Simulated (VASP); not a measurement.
Crystal: GeI2.

```xyz
3
Lattice="4.1300 0.0000 0.0000 -2.0650 3.5767 0.0000 0.0000 0.0000 6.7900" Properties=species:S:1:pos:R:3 pbc="T T T"
I     2.0650    1.1922    5.0925
I     0.0000    2.3845    1.6975
Ge    0.0000    0.0000    0.0000
```

```yaml
Program: VASP 6.6.1
Task: relaxation of cell and atoms
Functional: PBE
Potentials_or_basis: VASP PAW PBE potentials, release 64 (I, Ge_d)
Cutoff: 600 eV
k_mesh: 6 × 6 × 3
Occupations: fermi-dirac, width 0.05 eV
Spin: spin-orbit coupling, no magnetisation
```

At the start: pressure 4.1 GPa; volume 33.43 Å³/atom.

Task: Where does the relaxation end?

Result: Over 22 steps the energy falls by 54.8 meV/atom and the volume is 40.41 Å³/atom (+20.9 %); space group P-3m1 (No. 164, to 0.05 Å).

Step by step:
| step | energy change (eV) | largest force (eV/Å) | pressure (GPa) | volume (Å³) |
| --- | --- | --- | --- | --- |
| 1 | 0.0000 | 0.4908 | 4.14 | 100.30 |
| 2 | -0.1395 | 0.2341 | -0.40 | 113.39 |
| 3 | -0.1423 | 0.1499 | 0.07 | 111.51 |
| 4 | -0.1422 | 0.1394 | 0.16 | 111.28 |
| 5 | -0.1444 | 0.1229 | 0.18 | 111.67 |
| 6 | -0.1495 | 0.0762 | 0.16 | 112.86 |
| 7 | -0.1523 | 0.0139 | 0.14 | 115.25 |
| 8 | -0.1546 | 0.0105 | -0.04 | 116.48 |
| 9 | -0.1564 | 0.0550 | -0.32 | 118.69 |
| 10 | -0.1590 | 0.0413 | -0.23 | 118.72 |
| 11 | -0.1629 | 0.0057 | 0.04 | 118.76 |
| 12 | -0.1633 | 0.0126 | 0.18 | 118.77 |
| 13 | -0.1639 | 0.0115 | 0.08 | 119.61 |
| 14 | -0.1640 | 0.0252 | 0.06 | 120.10 |
| 15 | -0.1637 | 0.0544 | -0.06 | 121.07 |
| 16 | -0.1639 | 0.0308 | -0.02 | 120.29 |
| 17 | -0.1640 | 0.0268 | 0.07 | 120.16 |
| 18 | -0.1640 | 0.0287 | 0.00 | 120.23 |
| 19 | -0.1640 | 0.0281 | 0.04 | 120.20 |
| 20 | -0.1642 | 0.0281 | 0.01 | 120.50 |
| 21 | -0.1644 | 0.0291 | -0.06 | 121.30 |
| 22 | -0.1645 | 0.0087 | -0.01 | 121.23 |

Final structure:
```
I Ge
1.0
     4.30973    0.00000    0.00000
    -2.15487    3.73234    0.00000
     0.00000    0.00000    7.53635
I Ge
2 1
Direct
  0.66667 0.33333 0.76835
  0.33333 0.66667 0.23165
  0.00000 0.00000 0.00000
```

Caveat: the volume moved by over 15 % at a fixed basis, so the end points are rough; this functional lacks dispersion, which binds the layers, so the pressure and a relaxed spacing across them are unreliable, and here the layers came unbound.

Run time: the PBE cell relaxation with spin-orbit coupling behind this (3 atoms in its input) took 40 min on one MPI rank of Intel Xeon Platinum 8488C (Sapphire Rapids). The command was `mpirun -np 1 vasp_ncl > vasp.out`. The host was shared with other jobs, which can slow a run.
